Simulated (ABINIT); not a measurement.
Wanted: the native input for an ABINIT 10.8.3 (patched build) run.

* Task: equation of state
* Functional: LDA-PZ
* Potentials or basis: JTH PAW LDA v2.0
* Cutoff: 544 eV
* k mesh: 8 × 8 × 8
* Occupations: fermi-dirac, width 0.05 eV
* Spin: no spin polarisation
* Fine-grid cutoff: 1088.46 eV

Crystal: PIr2.

```
Ir P
1.0
     0.00000    2.76750    2.76750
     2.76750    0.00000    2.76750
     2.76750    2.76750    0.00000
Ir P
2 1
Direct
  0.75000 0.75000 0.75000
  0.25000 0.25000 0.25000
  0.00000 0.00000 0.00000
```

These files were run (other wordings do the same):

run.abi

```
# Datasets: one volume each
ndtset 7
getwfk -1
scalecart1 3*0.9795861087
scalecart2 3*0.9864848297
scalecart3 3*0.9932883884
scalecart4 3*1.0000000000
scalecart5 3*1.0066227096
scalecart6 3*1.0131594038
scalecart7 3*1.0196128224

# Pseudopotentials
pp_dirpath "./"
pseudos "Ir.LDA_PW-JTH.xml, P.LDA_PW-JTH.xml"

# Structure
acell 3*1.0
rprim
     0.0000000000     5.2298170499     5.2298170499
     5.2298170499     0.0000000000     5.2298170499
     5.2298170499     5.2298170499     0.0000000000
ntypat 2
znucl 77 15
natom 3
typat 1 1 2
xred
     0.7500000000     0.7500000000     0.7500000000
     0.2500000000     0.2500000000     0.2500000000
     0.0000000000     0.0000000000     0.0000000000

# Plane-wave basis
ecut 20.0
pawecutdg 40.0

# k points
kptopt 1
ngkpt 8 8 8
nshiftk 1
shiftk 0.0 0.0 0.0

# Exchange and correlation
ixc 2

# Bands and occupations
nband 22
occopt 3
tsmear 0.00183747

# SCF cycle
nstep 100
tolvrs 1.0e-9

# Output
iomode 3
prtwf 1
prtden 0
prteig 0
prtebands 0
enunit 1
```

Potentials or basis: JTH PAW LDA v2.0.

The run is started by

```bash
$ abinit run.abi > log 2>&1
```

Results of the run:

The equilibrium volume is 13.92 Å³/atom and the bulk modulus is 318 GPa. The pressure derivative of the bulk modulus is 4.9.

Caveat: pressures at fixed basis lie under the slope of the energies.

Run time: 2.8 min on 1 thread of Arm Neoverse V1, on a shared host, peak memory 0.15 GiB.
